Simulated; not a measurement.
The system is TlBr.

```xyz
2
Lattice="3.9800 0.0000 0.0000 0.0000 3.9800 0.0000 0.0000 0.0000 3.9800" Properties=species:S:1:pos:R:3 pbc="T T T"
Tl    0.0000    0.0000    0.0000
Br    1.9900    1.9900    1.9900
```

Base run:

| Property | Result |
| --- | --- |
| Program | unnamed code |
| Functional | PBE |
| Potentials or basis | built-in PAW |
| Cutoff | 420 eV (not typed: the program's choice for these potentials) |
| k mesh | 7 × 7 × 7 |
| Occupations | fermi-dirac, width 0.05 eV |
| Spin | no spin polarisation |

Its results: pressure 1.2 GPa.

**Question.** The run is repeated on the same cell with these changes: functional from PBE to LDA. What comes out?

**Answer.** Pressure -2.7 GPa.

LDA binds more tightly than PBE, so the same cell stands under less pressure.

Caveats: the PAW data sets come from PBE, with cores solved anew for the run's functional, which leaves a small shift of forces and pressure (some runs).

Wall-clock times with 2 atoms in the input: PBE band structure, 2.7 s; LDA band structure, 3.5 s. They ran on one thread of Intel Xeon at 2.3 GHz. This isn't a like-for-like benchmark. The hosts were shared, and the program was a development build.
